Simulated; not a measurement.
## Strain response of Mo2N

These are results of an electronic-structure code, DFT PBEsol, scalar-relativistic, plane waves, PAW, not measurements. (420 eV cutoff, 8×8×6 k-mesh, Gaussian smearing of 0.10 eV, no spin polarisation)

Reference structure (relaxed):

```
Mo N
1.0
     4.21346    0.00000    0.00000
     0.00000    4.21346    0.00000
     0.00000    0.00000    7.95483
Mo N
8 4
Direct
  0.00000 0.00000 0.26055
  0.50000 0.00000 0.01055
  0.50000 0.00000 0.48945
  0.50000 0.50000 0.23945
  0.50000 0.50000 0.76055
  0.00000 0.50000 0.51055
  0.00000 0.50000 0.98945
  0.00000 0.00000 0.73945
  0.00000 0.00000 0.00000
  0.00000 0.50000 0.25000
  0.50000 0.50000 0.50000
  0.50000 0.00000 0.75000
```

Deformation: biaxial strain in the a-b plane, with the length and tilt of c and the atoms relaxed, all within the symmetry that the strain leaves. Energies are extrapolated to zero smearing. Stress is positive in compression, on the Cartesian axes of the cell above. On this cell's mesh the reference holds a stress of up to 0.10 GPa.

Strains computed: -1.5, +1.5 %.

Problem. At which strain does the energy stand 8.3 meV/atom over the relaxed crystal with σxx = -7.33, σyy = -7.33, σzz = 0.00 GPa?

Solution. +1.5 %.

Wall-clock times with 12 atoms in the input, where recorded: PBEsol single point, 54 s on one thread of Arm Neoverse V1; PBEsol cell relaxation (2 runs), 11 min each on one thread of Arm Neoverse N1. This isn't a like-for-like benchmark. The hosts were shared with other jobs. The program was a development build.
